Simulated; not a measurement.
A plane-wave DFT run (scalar-relativistic PAW potentials unless the input names others): input and command.

```yaml
crystal:
  lattice:
    - [0.0, 3.2320587992, 3.2320587992]
    - [3.2320587992, 0.0, 3.2320587992]
    - [3.2320587992, 3.2320587992, 0.0]
  atoms:
    - { symbol: Tl, position: [0.0017366374, -0.0125644157, -0.0015669285] }
    - { symbol: Cl, position: [0.4982633626, 0.5125644157, 0.5015669285] }
basis:
  ecutwfc: 420
kpoints:
  mp_grid: { grid: [6, 6, 6] }
  KSPACING: 400
hamiltonian:
  xc: pbe
  dispersion: d3bj
scf:
  occupations: { method: gaussian, width: 0.05 }
  max_iter: 100
output:
  forces: true
  eigenvalues: true
  stress: true
```

```bash
dft run input.yaml --threads 1 --pin off --max-ram 2560MiB --backend cpu --events-out ev --progress --plain --runs-dir out
```

Problem. Will this input run?

Solution. The program refuses it, because of a keyword of another program (kpoints.KSPACING: not typed → 400). Without that key it is accepted.

Abridged log:
```
Error: YAML parse error: error: line 13 column 3: unknown field `KSPACING`, expected one of mp_grid, list, band_path, initial_grid, further_shifts
  --> <input>:13:3
   |
11 | kpoints:
12 |   mp_grid: { grid: [6, 6, 6] }
13 |   KSPACING: 400
   |   ^ unknown field `KSPACING`, expected one of mp_grid, list, band_path, initial_grid, further_shifts
14 | hamiltonian:
15 |   xc: pbe
   |
```